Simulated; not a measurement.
Crystal: Ge2Mo.

```
Mo Ge
1.0
    -1.66010    1.66010    4.09319
     1.66010   -1.66010    4.09319
     1.66010    1.66010   -4.09319
Mo Ge
1 2
Direct
  0.00000 0.00000 0.00000
  0.33833 0.33833 0.00000
  0.66167 0.66167 0.00000
```

The cell comes from a database or a generator and needn't be the stable form of this composition.

Base run:

- Program: an electronic-structure code
- Functional: PBEsol
- Potentials or basis: all-electron LAPW, inner shells corrected to Dirac's equation
- Cutoff: 239 eV (chosen from the basis error)
- Basis error allowed: 0.002 eV/atom
- k mesh: 11 × 11 × 11
- Occupations: fermi-dirac, width 0.05 eV
- Spin: no spin polarisation

Its results: pressure -2.2 GPa; largest force 0.062 eV/Å.

The run is repeated on the same cell with these changes: potentials or basis from all-electron LAPW, inner shells corrected to Dirac's equation to all-electron LAPW, non-relativistic. What comes out?

Pressure -0.8 GPa; largest force 0.094 eV/Å.

Caveats: relativity is left out, which matters for the heavier elements (some runs).

Timing: two timed runs behind this (PBEsol band structure; inputs of 3 atoms) took 32 s of wall time each, on 2 threads of Arm Neoverse V2. Launch command: `dft run input.yaml --threads 2 --pin off --max-ram 8192MiB --backend cpu --events-out ev --progress --plain --runs-dir out`. The hosts were shared, and the program was a development build.
